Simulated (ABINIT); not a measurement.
Crystal: CsI.

```
Cs I
1.0
     4.56670    0.00000    0.00000
     0.00000    4.56670    0.00000
     0.00000    0.00000    4.56670
Cs I
1 1
Direct
  0.00000 0.00000 0.00000
  0.50000 0.50000 0.50000
```

Base run:

| Quantity | Value |
| --- | --- |
| Program | ABINIT 10.8.3 (patched build) |
| Functional | LDA |
| Potentials or basis | JTH PAW LDA v2.0 |
| Cutoff | 544 eV |
| k mesh | 8 × 8 × 8 |
| Occupations | fermi-dirac, width 0.05 eV |
| Spin | no spin polarisation |

Its results: band gap on the k mesh 3.51 eV, indirect (least direct gap 3.61 eV).

Question: The run is repeated on the same cell with these changes: k mesh from 8 × 8 × 8 to 2 × 2 × 2. What comes out?

Answer: Band gap on the k mesh 3.42 eV, indirect (least direct gap 3.51 eV).

Caveats: some runs use coarse meshes; spin-orbit coupling is left out, which moves the levels of the heavy elements.

A k mesh can miss the band edges.

Timing: of two timed runs behind this (LDA single point; inputs of 2 atoms), the shorter needed 2.6 s of wall time and the longer 20 s, on one thread of Arm Neoverse V2. Launch command: `abinit run.abi > log 2>&1`. The hosts were shared with other jobs, which can slow a run.
